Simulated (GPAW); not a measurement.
CrB2:

```
Cr B
1.0
     2.97000    0.00000    0.00000
    -1.48500    2.57210    0.00000
     0.00000    0.00000    3.07000
Cr B
1 2
Direct
  0.00000 0.00000 0.00000
  0.66667 0.33333 0.50000
  0.33333 0.66667 0.50000
```

- Program: GPAW 26.7.0
- Task: relaxation of cell and atoms
- Functional: PBEsol
- Dispersion: D3(BJ)
- Potentials or basis: PAW data sets generated in the run's folder for this functional
- Cutoff: 800 eV
- Basis: pw
- k mesh: 7 × 7 × 6
- Occupations: fermi-dirac, width 0.05 eV
- Spin: collinear spin, ferromagnetic start
- Starting moments: [3.0, 0.0, 0.0] μB

At the start: pressure -15.2 GPa; volume 7.82 Å³/atom.

Where does the relaxation end?

Over 8 steps the energy falls by 25.2 meV/atom and the volume is 7.33 Å³/atom (-6.3 %); space group P6/mmm (No. 191, to 0.05 Å); moment 0.86 μB per cell.

Step by step:
```tsv
step	energy change (eV)	largest force (eV/Å)	pressure (GPa)	volume (Å³)
1	0.0000	0.0000	-15.20	23.45
2	-0.0215	0.0000	-12.86	23.20
3	-0.0725	0.0000	1.59	21.93
4	-0.0735	0.0000	0.42	22.01
5	-0.0747	0.0000	-0.59	22.07
6	-0.0758	0.0000	-1.18	22.08
7	-0.0759	0.0000	-0.71	22.03
8	-0.0756	0.0000	-0.15	21.98
```

Final structure:
```
CELL_PARAMETERS angstrom
2.93728 0.00000 0.00000
-1.46864 2.54376 0.00000
0.00000 0.00000 2.94121
ATOMIC_POSITIONS crystal
Cr 0.00000 0.00000 0.00000
B 0.66667 0.33333 0.50000
B 0.33333 0.66667 0.50000
```

Caveat: each step starts from the last one's moments, so a moment once lost doesn't come back; the real-space grid changes only in steps as the cell moves; a cell with one magnetic atom can't hold antiferromagnetic order, which such compounds often take; pairwise dispersion overbinds metals, which lowers pressure and volume.

Run time: the PBEsol+D3(BJ) cell relaxation behind this (3 atoms in its input) took 3.2 min of wall time on one thread of Intel Xeon Platinum 8375C (Ice Lake). The host was shared with other jobs.
